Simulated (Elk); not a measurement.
**Deep levels in Al₂Pt**

```
Al Pt
1.0
     0.00000    2.94917    2.94917
     2.94917    0.00000    2.94917
     2.94917    2.94917    0.00000
Al Pt
2 1
Direct
  0.25000 0.25000 0.25000
  0.75000 0.75000 0.75000
  0.00000 0.00000 0.00000
```

Atoms are numbered in the order listed.

The cell is the one relaxed in the Materials Project (mp-1502), not relaxed further here; entries there can be hypothetical.

Theory: DFT, PBE, all-electron APW+lo, Dirac cores, scalar-relativistic bands in Elk 11.2.3 with local patches.

Numerical set-up: a Γ-centred 10×10×10 k mesh, Fermi–Dirac smearing of 0.0816 eV, R·Kmax = 8 on the mean sphere radius, lmax = 10, no spin polarisation; Elk's stock basis has no local orbital for empty d or f shells, so empty levels can lie too high; no run of a second program bears this one out, and levels, gaps and moments can depend on Elk's basis and start.

Levels are Kohn–Sham eigenvalues in eV below the Fermi level. Cores are solved by the Dirac equation on point nuclei, without Breit or QED terms; the bands are scalar-relativistic. These are initial-state values: measured binding energies are usually larger (except deep s levels of the heaviest atoms), while splittings and shifts carry over better.

Al1 (sphere radius 1.95 bohr, 10.81 e inside): 1s 1505.92, 2s 103.12
Pt3 (sphere radius 2.48 bohr, 76.70 e inside): 1s 78313.4, 2s 13745.1, 2p1/2 13171.8, 2p3/2 11442.6, 3s 3226.6, 3p1/2 2969.8, 3p3/2 2589.6, 3d3/2 2162.8, 3d5/2 2080.9, 4s 691.43, 4p1/2 582.51, 4p3/2 491.96, 4d3/2 313.80, 4d5/2 296.97, 5s 98.92

Time and hardware: the Elk run behind this (3 atoms in its input) took 99 s of wall time on one thread of Intel Xeon 6975P-C (Granite Rapids). Launch command: `OMP_NUM_THREADS=1 elk`. The host was shared, so the time is rough.
